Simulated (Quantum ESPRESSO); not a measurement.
Runs of Quantum ESPRESSO 7.5 on CSO. Symmetry: R3m, No. 160, trigonal system. The conventional cell has a = 6.588 Å, b = 6.588 Å, c = 6.071 Å, α = 90.00°, β = 90.00°, γ = 120.00°. Around S (site symmetry 3m) lie 1 C at 1.56 Å. O (site symmetry 3m) is surrounded by 1 C at 1.18 Å. C (site symmetry 3m) has 1 O at 1.18 Å as nearest neighbours. The cell comes from a database or a generator and needn't be the stable form of this composition.

```csv
k mesh,mesh quality,pressure (GPa),largest force (eV/Å)
"6 × 6 × 6, shifted",not flagged,-0.7,1.05
"8 × 8 × 8, shifted",not flagged,-0.7,1.05
"4 × 4 × 4, shifted",not flagged,-0.7,1.05
"2 × 2 × 2, shifted",coarse,-0.8,(a)
```

Alike in all rows: task dielectric tensor; level PBEsol; potentials or basis PseudoDojo 0.4.1 SR PBEsol standard; no spin polarisation; cell as given; cutoff (eV) 1143; smearing fermi-dirac 0.05 eV.

**Question.** Estimate the missing entries.

**Answer.** (a) 1.25.

Caveats: some runs use coarse meshes; forces of over 1 eV/Å show positions far from the minimum, so gaps and moduli don't describe the material at rest.

Time and hardware: 4 timed runs behind this (inputs of 3 atoms) needed 85 s to 36 min of wall time each, on one thread of Intel Xeon at 2.5 GHz (Skylake/Cascade Lake). The hosts were shared with other jobs, which can slow a run.
